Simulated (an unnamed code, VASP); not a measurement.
Given: the input of a run of the unnamed code on TiTe.

File input.yaml:

```yaml
crystal:
  lattice:
    - [3.842, 0.0, 0.0]
    - [-1.921, 3.3272696013, 0.0]
    - [0.0, 0.0, 6.403]
  atoms:
    - { symbol: Te, position: [0.6666666667, 0.3333333333, 0.75] }
    - { symbol: Te, position: [0.3333333333, 0.6666666667, 0.25] }
    - { symbol: Ti, position: [0.0, 0.0, 0.5] }
    - { symbol: Ti, position: [0.0, 0.0, 0.0] }
hamiltonian:
  xc: lda
  pseudopotentials: { kind: paw }
kpoints:
  mp_grid: { grid: [8, 8, 4] }
scf:
  occupations: { method: gaussian, width: 0.1 }
output:
  forces: true
  stress: true
  eigenvalues: true
```

Potentials or basis: unnamed-code PAW.

Command:

```console
$ dft run input.yaml --threads 2 --pin off --max-ram 5632MiB --backend cpu --events-out ev --progress --plain --runs-dir out
```

**Question.** Set up the same calculation for VASP 6.6.1. Potentials there: VASP PAW LDA potentials, release 64 (Te_GW, Ti_sv_GW).

**Answer.** As run (the cutoff follows the program's own potentials):

The input run.py:

```python
from ase.calculators.vasp import Vasp
from ase.dft.bandgap import bandgap
from ase.io import read

atoms = read('TiTe.xyz')
calc = Vasp(
    directory='calc',
    xc='lda',
    pp='LDA',
    setups='gw',
    prec='Accurate',
    encut=550,
    ediff=1e-06,
    ismear=0,
    sigma=0.1,
    lreal=False,
    lasph=True,
    nelm=100,
    algo='Normal',
    isif=2,
    lwave=False,
    lcharg=False,
    kpts=[8, 8, 4],
    gamma=True,
    nbands=26,
)
atoms.calc = calc

print('energy (eV):', atoms.get_potential_energy())
print('free energy (eV):', atoms.get_potential_energy(force_consistent=True))
print('forces (eV/A):')
print(atoms.get_forces())
print('stress (eV/A^3, Voigt):', atoms.get_stress())
print('Fermi level (eV):', calc.get_fermi_level())
gap, top, bottom = bandgap(calc)
print('band gap (eV):', gap, 'from (spin, k, band)', top, 'to', bottom)
```

The input TiTe.xyz:

```xyz
4
Lattice="3.8420000000 0.0000000000 0.0000000000 -1.9210000000 3.3272696013 0.0000000000 0.0000000000 0.0000000000 6.4030000000" Properties=species:S:1:pos:R:3 pbc="T T T"
Te     1.9210000002      1.1090898670      4.8022500000
Te    -0.0000000002      2.2181797343      1.6007500000
Ti     0.0000000000      0.0000000000      3.2015000000
Ti     0.0000000000      0.0000000000      0.0000000000
```

Potentials or basis: VASP PAW LDA potentials, release 64 (Te_GW, Ti_sv_GW).

Run with:

```sh
$ python run.py
```

Both were run:

|  | VASP | unnamed code | unnamed code less VASP |
| --- | --- | --- | --- |
| gap on the k mesh at the Fermi level (eV) | none | none | - |
| pressure (GPa) | 0.1 | 0.6 | +0.54 |
| largest component of the traceless stress (GPa) | 3.43 | 3.39 | -0.037 |

A gap of «none» marks a metal or a gap that the smearing closes. The two sets of potentials don't hold the same shells in valence.

Caveats: the PAW data sets come from PBE, with cores solved anew for the run's functional, which leaves a small shift of forces and pressure (unnamed code). The runs have no spin-orbit coupling, so splittings on Te are missing.

Cost of the runs:

- unnamed code: 2.6 s of wall time on 2 threads of an Intel Xeon Platinum 8175M (Skylake/Cascade Lake), started by `dft run input.yaml --threads 2 --pin off --max-ram 5632MiB --backend cpu --events-out ev --progress --plain --runs-dir out`.

Each time is that of a single run on a shared host, so it is rough. A time includes anything else that the run computed. The unnamed code was a development build.
